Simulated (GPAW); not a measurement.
A run of GPAW 26.7.0 is set up as follows.

The input run.py:

```python
import numpy as np
from ase.dft.bandgap import bandgap
from ase.io import read, write
from gpaw import GPAW, PW
from gpaw.response.df import DielectricFunction

atoms = read('POSCAR')

calc = GPAW(mode=PW(450),
            xc='PBE',
            kpts={'size': (7, 7, 7), 'gamma': True},
            occupations={'name': 'fermi-dirac', 'width': 0.05},
            nbands=24,
            convergence={'density': 1e-06},
            maxiter=150,
            txt='gpaw.txt')
atoms.calc = calc
energy = atoms.get_potential_energy()
calc.write('gs.gpw')
write('result.traj', atoms)
print(f'Energy: {energy:.6f} eV')
print('Fermi level:', round(calc.get_fermi_level(), 4), 'eV')
print(f'Gap: {bandgap(calc)[0]:.4f} eV, direct: {bandgap(calc, direct=True)[0]:.4f} eV')

dense = calc.fixed_density(kpts={'size': (21, 21, 21), 'gamma': True},
                           nbands=50, convergence={'bands': 44, 'eigenstates': 1e-7},
                           update_fermi_level=True, txt='dense.txt')
dense.write('dense.gpw', mode='all')

df = DielectricFunction('dense.gpw', frequencies={'type': 'nonlinear', 'domega0': 0.05, 'omega2': 10},
                        eta=0.2, ecut=50, nbands=44, txt='df.txt')
for i, q_c in enumerate([[0.0, 0.0, 0.0476190476], [0.0, 0.0, 0.380952381]]):
    eels0, eels = df.get_eels_spectrum(xc='RPA', q_c=q_c, filename=f'eels_{i}.csv')
    q = np.linalg.norm(2 * np.pi * np.array(q_c) @ atoms.cell.reciprocal())
    w = df.get_frequencies()
    print(f'|q| = {q:.4f} 1/A: loss peak at {w[eels[w < 45].argmax()]:.3f} eV (below 45 eV)')
```

Contents of POSCAR:

```
TiAu
1.0
    3.1875731978      0.0000000000      0.0000000000
    0.0000000000      3.1875731978      0.0000000000
    0.0000000000      0.0000000000      3.1875731978
Au Ti
1 1
Direct
    0.0000000000      0.0000000000      0.0000000000
    0.5000000000      0.5000000000      0.5000000000
```

Potentials or basis: GPAW PAW data sets (gpaw-data 1.2.1), pw.

Command:

```sh
$ OMP_NUM_THREADS=1 python run.py
```

(1) What does it give for the band gap on the k mesh?

Answers

(1) none (metal or under the smearing width).

Caveat: the highest transitions drop out of the frequency grid; the Lanczos chain is short for so many electrons, so humps in the spectrum may be artefacts.

The GPAW run behind this (2 atoms in its input) took 4.9 min on one thread of Arm Neoverse V1. The host was shared with other jobs.
